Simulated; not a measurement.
**EuZn2P2**

Level of theory: DFT, PBE, scalar-relativistic, collinear spin; plane waves to 420 eV with PAW datasets, Γ-centred 8×8×4 mesh, 0.05 eV Gaussian smearing; PAW files: the program's generated set soft_2.

```xyz
5
Lattice="4.0863 0.0000 0.0000 -2.0431 3.5388 0.0000 0.0000 0.0000 6.8634" Properties=species:S:1:pos:R:3 pbc="T T T"
Eu    0.0000    0.0000    0.0000
P     2.0431    1.1796    5.0330
P     0.0000    2.3592    1.8303
Zn    2.0431    1.1796    2.5030
Zn    0.0000    2.3592    4.3604
```

The chain of runs began from a structure of the Materials Project database, expanded in volume; all values here are this work's own. Such entries can be computed or ordered models and not known phases.

Magnetic state: ferromagnetic, site spin moments Eu 6.72 μB.

The run above is the reference. The same cell was run again with other input settings; several of them aren't fit for production, so the rows show the settings' effect and aren't properties of the material.

| keys changed | outcome | ΔE (meV/atom) | P (GPa) | gap on the mesh (eV) | cell moment (μB) | largest force component (eV/Å) | SCF iterations | rough core-seconds | new warnings |
| --- | --- | --- | --- | --- | --- | --- | --- | --- | --- |
| none (reference) | converged | 0.0 | 0.0 | metal | 7.00 | 0.007 | – | – | – |
| accuracy: "low"; hamiltonian.xc: "pbe" → "rpbe" | converged | – | 2.5 | metal | 7.00 | 0.033 | 13 | 23 | – |
| kpoints.mp_grid.grid: [8, 8, 4] → [4, 4, 2]; scf.occupations.method: "gaussian" → "fermi_dirac"; scf.occupations.width: 0.05 → 0.15 | converged | 16.8 | 0.0 | metal | 6.89 | 0.003 | 13 | 9 | – |
| scf.occupations.width: 0.05 → null; scf.occupations.method: "gaussian" → "tetrahedron" | converged | -0.7 | 0.0 | metal | 7.00 | 0.007 | 21 | 40 | band table not solved further; tetrahedron derivatives may miss energy slope |
| hamiltonian.xc: "pbe" → "revpbe"; hamiltonian.hubbard: {"sites": [{"species": "Eu", "l": "f", "u_eff": 2.0}], "double_counting": "amf"} | converged | – | 1.8 | metal | 7.00 | 0.023 | 18 | 40 | filled band counts differ across k points |
| crystal.symmetry: {"detect": false} | converged | 0.0 | 0.0 | metal | 7.00 | 0.007 | 14 | 160 | – |
| accuracy: "high" | converged | 0.0 | 0.0 | metal | 7.00 | 0.007 | 18 | 30 | – |

ΔE is the energy with the smearing extrapolated to zero. It is left out where the change alters the Hamiltonian or the spin treatment. The varied runs start from atomic densities (corrected by the program's trained start where that serves), with the default search for lower states unless a row changes it, while the reference went on from a saved state, so a magnet may end in another state whatever the setting.

Question: What happens with these changes: basis.ecutwfc: 420 → "33.1 Ry"; hamiltonian.dispersion: "d4"?

Answer: outcome converged, P (GPa) -2.7, gap on the mesh (eV) metal, cell moment (μB) 7.00, largest force component (eV/Å) 0.024, SCF iterations 13, rough core-seconds 30.

Question: What happens with these changes: scf.eigensolver.kind: "davidson"; basis.ecutwfc: 420 → "200 eV"?

Answer: outcome converged, ΔE (meV/atom) 4908.2, P (GPa) 2.5, gap on the mesh (eV) 0.17, cell moment (μB) 7.00, largest force component (eV/Å) 0.225, SCF iterations 13, rough core-seconds 13, new warnings cutoff below recommended.

The pair part of a dispersion correction pulls inward (a three-body part mostly pushes out), and in metals and ionic crystals with large ions it often overbinds.

Around-mean-field double counting counts from each spin's mean occupation, so it hardly shifts a half-filled, fully polarised shell: those rows don't show that a U is idle.

1 further run (cut off, refused for memory, with changed atoms or starts, or in doubt) is left out.

Of the reference: Without a U or exact exchange the f states pile up at the Fermi level, so the metal found here may be the functional's error. Spin–orbit coupling, which matters for such heavy elements, is left out. The run wasn't fully tested for a lower electronic state. Site moments are of spin, integrated over atomic spheres.

Hardware used for the timed runs behind this: 4 threads of AMD EPYC 7R43 (Zen 3). The hosts were shared, and the program was a development build.
